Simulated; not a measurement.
Runs of the program on MnS. It takes space group P6_3mc (No. 186, hexagonal). The conventional cell has a = 3.954 Å, b = 3.954 Å, c = 6.343 Å, α = 90.00°, β = 90.00°, γ = 120.00°. Mn (site symmetry 3m) has 4 S at 2.36 to 2.42 Å as nearest neighbours. Around S (site symmetry 3m) lie 4 Mn at 2.36 to 2.42 Å. The cell is a database's computed one.

```csv
spin,fixed moment (μB),pressure (GPa),moment (μB),largest force (eV/Å)
"collinear, ferromagnetic start",6.0,-14.3,6.00,0.05
"collinear, program default start",0.0,(b),0.00,0.10
"collinear, ferromagnetic start",4.0,-19.1,4.00,(c)
"collinear, ferromagnetic start",8.0,(a),8.00,0.11
"collinear, ferromagnetic start",16.0,30.5,16.00,0.16
```

Alike in all rows: task single point; level PBEsol; potentials or basis built-in PAW; cell as given; k mesh 7 × 7 × 4; cutoff (eV) 420; smearing fermi-dirac 0.05 eV.

Q: Estimate the missing entries.

A: (a) -8.0; (b) -23.2; (c) 0.03.

Caveats: the total moment is fixed, so each spin has its own Fermi level; the PAW data sets come from PBE, with cores solved anew for the run's functional, which leaves a small shift of forces and pressure; the thresholds are loose for stress; the pressure on the cell as given is tens of GPa (some runs).

Time and hardware: 5 timed runs behind this (PBEsol single point; inputs of 4 atoms) took 3.1 to 5.9 s of wall time each (median 4.8 s), on 2 threads of AMD EPYC 7R13 (Zen 3). Launch command: `dft run input.yaml --threads 2 --pin off --max-ram 5632MiB --backend cpu --events-out ev --progress --plain --runs-dir out`. The hosts were shared with other jobs. The program was a development build.
